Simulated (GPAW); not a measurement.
Runs of GPAW 26.7.0 on Fe. The structure is cubic, space group Im-3m (No. 229). Conventional cell: a = 2.886 Å, b = 2.886 Å, c = 2.886 Å, α = 90.00°, β = 90.00°, γ = 90.00°. Around Fe (site symmetry m-3m) lie 8 Fe at 2.50 Å. 

```csv
task,level,potentials or basis,cell,k mesh,cutoff (eV),smearing,optimizer,fmax,max steps,convergence,band path,grid spacing,gap on the mesh (eV),pressure (GPa),moment (μB)
single point,PBE,"GPAW PAW data sets (gpaw-data 1.2.1), pw",as given,13 × 13 × 13,600,gaussian 0.024 eV,-,-,-,-,-,-,none,-7.9,2.25
relaxation of cell and atoms,PBE,"GPAW PAW data sets (gpaw-data 1.2.1), pw",relaxed,13 × 13 × 13,600,fermi-dirac 0.05 eV,FIRE,0.05 eV/Å,100,density=1e-05 forces=0.0001,-,-,none,-0.4,2.13
band structure,RPBE,"the program's PAW data sets (release 1.2.1) made for this functional, pw",as given,13 × 13 × 13,600,fermi-dirac 0.05 eV,-,-,-,-,"GHNGPH,PN",-,-,-1.3,2.30
band structure,LDA,"the program's PAW data sets (release 1.2.1) made for this functional, pw",as given,13 × 13 × 13,600,fermi-dirac 0.05 eV,-,-,-,-,"GHNGPH,PN",-,-,(a),(b)
```

Alike in all rows: spin collinear, ferromagnetic start.

Question: Estimate the missing entries.

Answer: (a) -25.5; (b) 2.20.

Caveats: each step starts from the last one's moments, so a moment once lost doesn't come back (some runs); the real-space grid changes only in steps as the cell moves (some runs); so large a pressure means that the cell lies far from this level's equilibrium, or that cutoff or potentials fall short (some runs).

A k mesh can miss the band edges.

A gap of «none» marks a metal or a gap under the smearing width.

Not every run made on this cell is shown here.

Wall-clock times: PBE single point, 23 s; LDA band structure, 25 s; RPBE band structure, 26 s; PBE cell relaxation, 45 s. They ran on one thread of Arm Neoverse V1 or Intel Xeon Platinum 8488C (Sapphire Rapids). The times give a sense of scale, and aren't a controlled comparison. The hosts were shared with other jobs, which can slow a run.
